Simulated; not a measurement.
A run of the program is set up as follows.

Contents of input.yaml:

```yaml
crystal:
  lattice:
    - [0.0, 2.92585, 2.92585]
    - [2.92585, 0.0, 2.92585]
    - [2.92585, 2.92585, 0.0]
  atoms:
    - { symbol: Hg, position: [0.0, 0.0, 0.0] }
    - { symbol: S, position: [0.75, 0.75, 0.75] }
hamiltonian:
  xc: pbe
  pseudopotentials: { kind: nc, source: spms }
kpoints:
  mp_grid: { grid: [8, 8, 8] }
scf:
  occupations: { method: methfessel_paxton, width: 0.1 }
  mixing: { preconditioner: resta }
output:
  forces: true
  stress: true
  eigenvalues: true
  write_density: true
  write_potential: true
  elf: true
  volumetric_format: npy
```

Potentials or basis: SPMS NC.

The run is started by

```console
$ dft run input.yaml --threads 1 --pin off --max-ram 2560MiB --backend cpu --events-out ev --progress --plain --runs-dir out
```

**Question.** What does it give for the band gap on the k mesh?

**Answer.** None (metal or under the smearing width).

**Question.** Predict the pressure.

**Answer.** 4.2 GPa.

Spin-orbit coupling is left out, which matters for the levels of Hg.

Run time: the run behind this (2 atoms in its input) took 3 s on one thread of Intel Xeon Platinum 8581C (Emerald Rapids), with a peak memory of 0.38 GiB. The host was shared, and the program was a development build.
